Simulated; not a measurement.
**Squeezing CdAu**

```yaml
crystal:
  lattice:
    - [3.36096, 0.00000, 0.00000]
    - [0.00000, 3.36096, 0.00000]
    - [0.00000, 0.00000, 3.36096]
  atoms:
    - { symbol: Cd, position: [0.00000, 0.00000, 0.00000] }
    - { symbol: Au, position: [0.50000, 0.50000, 0.50000] }
```

The base volume is that of a database entry, so it needn't be at zero pressure; the structure needn't be the stable phase, at rest or compressed.

Its volume is scaled at fixed shape and fractional positions.

Level of theory: DFT with PBEsol, scalar-relativistic, in the program; a Γ-centred 11×11×11 k mesh, Fermi–Dirac smearing of 0.05 eV, no spin polarisation. LAPW: all electrons, basis error target 1 meV/atom; PAW: frozen-core files, cutoff 420 eV; crystal datasets: all electrons, by PAW datasets that the program makes for each cell.

Energies are extrapolated to zero smearing and count from the unscaled cell; pressure is positive in compression; gaps take the mesh and a band path. No temperature or zero-point motion is included.

Spin–orbit coupling is left out, which matters for the heavy atoms. The PAW files were made under PBE.

| V/V0 | V (Å³/atom) | P LAPW (GPa) | ΔE LAPW (eV/atom) | P PAW − LAPW (GPa) | ΔE PAW − LAPW (meV/atom) |
| --- | --- | --- | --- | --- | --- |
| 1.00 | 18.98 | -4.03 | 0.000 | 0.01 | 0.0 |
| 0.60 | 11.39 | ? | 2.629 | -0.03 | 0.0 |
| 0.55 | 10.44 | 301.4 | 4.100 | -0.02 | -0.1 |
| 0.45 | 8.54 | 688.2 | 9.625 | 0.01 | -0.2 |

Q: What belongs in the row "0.60", column "P LAPW (GPa)"?

A: 202.2.

Q: At the smallest volume, how far do crystal datasets lie from LAPW in pressure?

A: crystal datasets: 0.00 GPa, on a LAPW pressure of 688.2 GPa.

Q: How do the Löwdin populations by LAPW change from the unscaled cell to the last row?

A: Cd 4d 9.97 → 9.91, Au 6s 1.40 → 1.36 electrons an atom. These are projections on the shells that the free atoms fill; 0.61 e a cell lies outside them at the start and 0.75 e at the end.

Run times: 9 timed runs behind this (inputs of 2 atoms) took 2.7 to 38 s of wall time each (median 22 s), on one thread of Intel Xeon Platinum 8259CL (Skylake/Cascade Lake). Launch command: `dft run input.yaml --threads 1 --pin off --max-ram 2048MiB --backend cpu --events-out ev --progress --plain --runs-dir out`. The hosts were shared, and the program was a development build.
